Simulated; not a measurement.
Run this with the program through its Python package and show what comes out.

The script, `bands_cs2tecl6.py`:
```python
import dft as az
from ase import Atoms
import numpy as np

atoms = Atoms(
    ['Cs', 'Cs', 'Te', 'Cl', 'Cl', 'Cl', 'Cl', 'Cl', 'Cl'],
    scaled_positions=[
        (0.25, 0.25, 0.25),
        (0.75, 0.75, 0.75),
        (0.0, 0.0, 0.0),
        (0.76, 0.24, 0.24),
        (0.24, 0.76, 0.24),
        (0.24, 0.76, 0.76),
        (0.76, 0.24, 0.76),
        (0.24, 0.24, 0.76),
        (0.76, 0.76, 0.24),
    ],
    cell=[
        (0.0, 5.2225, 5.2225),
        (5.2225, 0.0, 5.2225),
        (5.2225, 5.2225, 0.0),
    ],
    pbc=True,
)
crystal = az.Crystal.from_ase(atoms)

path = [
    ('G', (0.0, 0.0, 0.0)),
    ('X', (0.5, 0.0, 0.5)),
    ('U', (0.625, 0.25, 0.625)),
]
model = (
    crystal.calculation()
    .functional('pbe')
    .pseudopotentials('paw')
    .basis(41 * az.Ry)
    .kpoints(3)
    .occupations(az.OccupationsMethod.FIXED)
    .band_structure([point for _, point in path], intervals=10)
)
done = model.run()
summary = done.report

energy = summary['free_energy_ev']
print('Cs2TeCl6: {:.6f} eV = {:.6f} Ry = {:.6f} Ha'.format(energy, energy / 13.605693, energy / 27.211386))
print('Fermi level {:.4f} eV, {} k-points, {} symmetry operations'.format(summary['fermi_energy_ev'], summary['n_kpoints'], summary['n_symmetry_ops']))

bands = done.band_structure()
fermi = bands.fermi_energy_ev
for spin, channel in enumerate(bands.channels):
    print('channel', spin, '- levels within 8 eV of the Fermi level')
    for i, (label, _) in enumerate(path):
        levels = channel.eigenvalues_ev[i * 10] - fermi
        print(f'  {label:3s}', ' '.join(f'{e:7.3f}' for e in levels if abs(e) < 8))
```

Running `python bands_cs2tecl6.py` prints:
```text
Cs2TeCl6: -24810.242663 eV = -1823.519218 Ry = -911.759609 Ha
Fermi level 3.3071 eV, 4 k-points, 48 symmetry operations
channel 0 - levels within 8 eV of the Fermi level
  G    -6.779  -6.779  -6.779  -6.657  -6.657  -6.657  -4.752  -4.752  -4.752  -2.462  -2.462  -2.462  -1.999  -1.999  -1.704  -1.704  -1.704  -1.458  -1.458  -1.458  -1.068  -1.068  -1.068  -0.799   3.127   3.127   3.127   5.129   5.503   5.503   6.352   6.352   6.352
  X    -6.652  -6.652  -6.573  -6.573  -6.552  -6.524  -4.779  -4.779  -4.688  -2.937  -2.731  -2.314  -2.314  -2.158  -2.007  -1.889  -1.814  -1.814  -1.664  -1.664  -1.598  -1.598  -1.084   0.034   3.444   3.444   3.677   6.505   6.735   7.068   7.160   7.164   7.442
  U    -6.647  -6.615  -6.604  -6.581  -6.561  -6.539  -4.849  -4.713  -4.697  -2.823  -2.580  -2.546  -2.353  -2.214  -1.930  -1.897  -1.880  -1.788  -1.701  -1.619  -1.530  -1.467  -1.178   0.027   3.282   3.611   3.613   6.691   6.871   6.884   7.088   7.436   7.471
```

Caveats:
- Absolute energies stand on the zero of these potentials, so only differences at equal settings mean something. A total without «per atom» is that of the cell as typed.
- Under fixed occupations the level called the Fermi level is the highest filled one on the SCF mesh; off the mesh a filled band can lie a little above it.
- The zero of the levels is a convention of the potentials, so an absolute Fermi energy is no work function.
- The starting cell is as deposited in a crystallographic database; the results hold for this polymorph, which needn't be the stable one.
- Gaps and levels are Kohn-Sham values on a finite set of k-points, without spin-orbit coupling.

(Lines on the test bed's own set-up are left out of the output.)

Cost: of two timed runs behind this (inputs of 9 atoms), the shorter took 7.3 s of wall time and the longer 7.8 s, on one thread (processor not recorded). The program was a development build.
